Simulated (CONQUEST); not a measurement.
## Sn under changes of volume

One of the cells (33.803 Å³/atom); the others are scaled copies at fixed shape and fractional positions:

```xyz
4
Lattice="4.5726 0.0000 0.0000 0.0000 4.5726 0.0000 0.0000 0.0000 6.4667" Properties=species:S:1:pos:R:3 pbc="T T T"
Sn    0.0000    2.2863    1.6167
Sn    2.2863    0.0000    4.8500
Sn    0.0000    0.0000    3.2333
Sn    2.2863    2.2863    0.0000
```

This isn't the form of Sn at room conditions, which is tetragonal (white tin).

| Property | Result |
| --- | --- |
| Program | CONQUEST 1.3 |
| Functional | LDA |
| Potentials or basis | PseudoDojo NC LDA, DZP, grid of 48 × 48 × 64 points |
| k mesh | 6 × 6 × 4 |
| Occupations | fermi-dirac, width 0.05 eV |
| Spin | no spin polarisation |

```tsv
volume (Å³/atom)	energy over the lowest point (meV/atom)	pressure (GPa)
31.775	19.52	3.3
32.451	7.96	2.1
33.127	1.87	0.9
33.803	0.00	0.0
34.479	1.75	-0.8
35.155	6.94	-1.6
35.831	?	?
```

Problem. What does the run at 35.831 Å³/atom give?

Solution. Energy over the lowest point 15.48 meV/atom; pressure -2.4 GPa.

Worked out: A Birch-Murnaghan fit of order 3 (a polynomial in V^(-2/3)) to the other rows has its minimum at 33.78 Å³/atom with B0 = V·E''(V) = 45 GPa and B' = 7.3. It gives 14.63 meV/atom at 35.831 Å³/atom, against the run's 15.48, and -dE/dV = -2.1 GPa, against -2.4.

Energies are extrapolated to zero smearing.

Caveats: the basis of atomic orbitals isn't converged, which shifts pressures, moduli and gaps; the run breaks the cell's symmetry a little.

Cost: 7 timed runs behind this (LDA equation of state) took 41 to 61 s of wall time each (median 49 s), on one thread of Intel Xeon Platinum 8488C (Sapphire Rapids). Launch command: `Conquest`. The hosts were shared with other jobs.
